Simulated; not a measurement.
Input and command of a calculation (plane waves; scalar-relativistic PAW potentials unless the input names others):

```yaml
crystal:
  lattice:
    - [4.0841721988, 0.0, 0.0]
    - [0.0, 4.0841721988, 0.0]
    - [0.0, 0.0, 2.8463947459]
  atoms:
    - { symbol: Al, position: [0.5, 0.0, 0.5] }
    - { symbol: Al, position: [0.0, 0.5, 0.5] }
    - { symbol: Cu, position: [0.0502190049, 0.0, 0.0502190049] }
basis:
  ecutwfc: 420
kpoints:
  mp_grid: { grid: [12, 12, 16] }
hamiltonian:
  xc: pbesol
scf:
  occupations: { method: fermi_dirac, width: 0.3 }
  n_extra_bands: 0
  max_iter: 60
output:
  forces: true
  eigenvalues: true
  stress: true
```

```bash
dft run input.yaml --threads 1 --pin off --max-ram 2560MiB --backend cpu --events-out ev --progress --plain --runs-dir out
```

Task: Will this input run?

Result: The program refuses it, because of too few bands (scf.n_extra_bands: not typed → 0). Also changed, but not at fault: scf.occupations: {"method": "gaussian", "width": 0.15} → {"method": "fermi_dirac", "width": 0.3}. With the sound run's settings it is accepted.

Abridged log:
```
Error: inconsistent input (scf.n_extra_bands, scf.occupations.method): n_bands = 13 leaves no empty band above the 13 bands per channel that the deck's 25 electrons occupy, and the occupations search for the Fermi level (a smearing at a finite width, or tetrahedra): a level found among occupied bands alone can fill a metal as an insulator; raise scf.n_extra_bands until at least 14 bands are solved (omitted, it auto-derives to 18) (see scf.n_extra_bands in the input reference)
```